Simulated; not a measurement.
**Relaxation of YbMn2Sb2, step by step**

Computed with an electronic-structure code (plane waves, PAW, 420 eV cutoff): PBE, scalar-relativistic, collinear spin, Γ-centred 8×8×4 mesh, 0.05 eV Gaussian smearing; PAW files: the program's generated set soft_2.

The chain of runs began from a cell as deposited in COD, expanded in volume.

```yaml
crystal:
  lattice:
    - [4.5370247235, 0.0, 0.0]
    - [-2.2685123617, 3.9291786681, 0.0]
    - [0.0, 0.0, 7.4637144673]
  atoms:
    - { symbol: Yb, position: [0.0, 0.0, 0.0] }
    - { symbol: Mn, position: [0.3333333333, 0.6666666667, 0.62], spin: 3.5 }
    - { symbol: Mn, position: [0.6666666667, 0.3333333333, 0.38], spin: 3.5 }
    - { symbol: Sb, position: [0.3333333333, 0.6666666667, 0.26] }
    - { symbol: Sb, position: [0.6666666667, 0.3333333333, 0.74] }
basis:
  ecutwfc: 420
  ecutrho_ratio: 4
kpoints:
  mp_grid: { grid: [8, 8, 4] }
hamiltonian:
  xc: pbe
scf:
  occupations: { method: gaussian, width: 0.05 }
output:
  forces: true
  stress: true
  eigenvalues: true
  populations: true
magnetization:
  spin_polarized: true
relax:
  f_tol: 0.01
  max_steps: 60
  cell: { stress_tol: 0.04 }
```

Launched as:
```sh
dft run input.yaml --threads 4 --pin off --max-ram 7168MiB --backend cpu --events-out ev --progress --plain --runs-dir out
```

Positions (Å) and forces (eV/Å) at the first step:

```xyz
5
Lattice="4.537 0.000 0.000 -2.269 3.929 0.000 0.000 0.000 7.464" Properties=species:S:1:pos:R:3:forces:R:3 pbc="T T T"
Yb    0.000    0.000    0.000    0.000    0.000    0.000
Mn    0.000    2.619    4.628    0.000    0.000    0.304
Mn    2.269    1.310    2.836    0.000    0.000   -0.304
Sb    0.000    2.619    1.941    0.000    0.000   -0.526
Sb    2.269    1.310    5.523    0.000    0.000    0.526
```

Task: Where does the relaxation end?

Result: After 4 further evaluations the energy is 18.1 meV/atom lower and the largest force component 0.002 eV/Å; space group P-3m1.
```xyz
5
Lattice="4.448 0.000 0.000 -2.224 3.852 0.000 0.000 0.000 7.400" Properties=species:S:1:pos:R:3 pbc="T T T"
Yb    0.000    0.000    0.000
Mn    0.000    2.568    4.606
Mn    2.224    1.284    2.794
Sb    0.000    2.568    1.838
Sb    2.224    1.284    5.562
```

The course:

```csv
step,E − E(end) (meV/atom),largest force component (eV/Å),P (GPa),a (Å),b (Å),c (Å),accepted
1,18.11,0.526,-1.55,4.537,4.537,7.464,yes
2,1.58,0.234,0.32,4.427,4.427,7.389,yes
3,-0.30,0.003,-0.13,4.451,4.451,7.408,yes
4,-0.35,0.002,-0.02,4.448,4.448,7.400,yes
5,0.00,0.002,-0.02,4.448,4.448,7.400,yes
```

Late in the path the plane-wave basis is renewed for the changed cell, which shifts energy and pressure at the same geometry (Pulay error), so rows before the renewal hold an offset.

Step 2 in full:

```xyz
5
Lattice="4.427 0.000 0.000 -2.214 3.834 0.000 0.000 0.000 7.389" Properties=species:S:1:pos:R:3:forces:R:3 pbc="T T T"
Yb    0.000    0.000    0.000    0.000    0.000    0.000
Mn    0.000    2.556    4.595    0.000    0.000   -0.044
Mn    2.214    1.278    2.794    0.000    0.000    0.044
Sb    0.000    2.556    1.798    0.000    0.000    0.234
Sb    2.214    1.278    5.590    0.000    0.000   -0.234
```

Cost: 87 s on 4 threads of Arm Neoverse V1, on a shared host, peak memory 0.8 GiB.

Without a U the 4f levels of Yb lie too near the Fermi level, so their share of the states there, and what hangs on it, is overstated. For elements this heavy, spin–orbit coupling would shift levels and gaps; it isn't included here. The program warned that another magnetic order may lie lower. Site moments are of spin, integrated over atomic spheres. The moments were started parallel, and the real magnetic order may be another.

The open shells may stand above their lowest state.
